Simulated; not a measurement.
## AlAs under strain

The calculation used DFT PBE, scalar-relativistic, plane waves, PAW. (420 eV cutoff, 12×12×4 k-mesh, Gaussian smearing of 0.02 eV, no spin polarisation)

Starting point, cell and atoms relaxed:

```xyz
4
Lattice="4.0417 0.0000 0.0000 -2.0208 3.5002 0.0000 0.0000 0.0000 6.6412" Properties=species:S:1:pos:R:3 pbc="T T T"
Al    0.0000    2.3334    0.0046
Al    2.0208    1.1667    3.3252
As    0.0000    2.3334    2.4925
As    2.0208    1.1667    5.8130
```

Deformation: shear that moves c along a by the strain times its height over the a-b plane, the cell held and the atoms relaxed, all within the symmetry that the strain leaves. Energies are extrapolated to zero smearing. Gaps are Kohn–Sham gaps over the whole zone.

| strain (%) | ΔE (meV/atom) | a (Å) | b (Å) | c (Å) | gap (eV) |
| --- | --- | --- | --- | --- | --- |
| +0.0 | 0.0 | 4.042 | 4.042 | 6.641 | 1.70 |
| +1.0 | 0.2 | 4.042 | 4.042 | 6.641 | 1.69 |
| +2.0 | 0.9 | 4.042 | 4.042 | 6.643 | 1.66 |
| +3.0 | 2.1 | 4.042 | 4.042 | 6.644 | 1.63 |
| +4.0 | 3.7 | 4.042 | 4.042 | 6.646 | 1.59 |
| +6.0 | 8.3 | 4.042 | 4.042 | 6.653 | 1.50 |

Problem. What stiffness (1/V) d²E/dε² at zero strain does a cubic fit over all points give?

Solution. A cubic fit gives (1/V) d²E/dε² = 32 GPa at zero strain (the shear constant for this plane and direction).

This wurtzite form isn't the usual stable structure of the compound.

Timing: 12 of the runs behind this (inputs of 4 atoms) needed 8.6 to 77 s of wall time each (median 62 s), on one thread of Arm Neoverse V1. For example: PBE single point, 8.6 s; PBE relaxation (5 runs), 67 to 77 s each. Launch command: `dft run input.yaml --threads 1 --pin off --max-ram 2560MiB --backend cpu --events-out ev --progress --plain --runs-dir out`. This isn't a like-for-like benchmark. The hosts were shared, and the program was a development build.
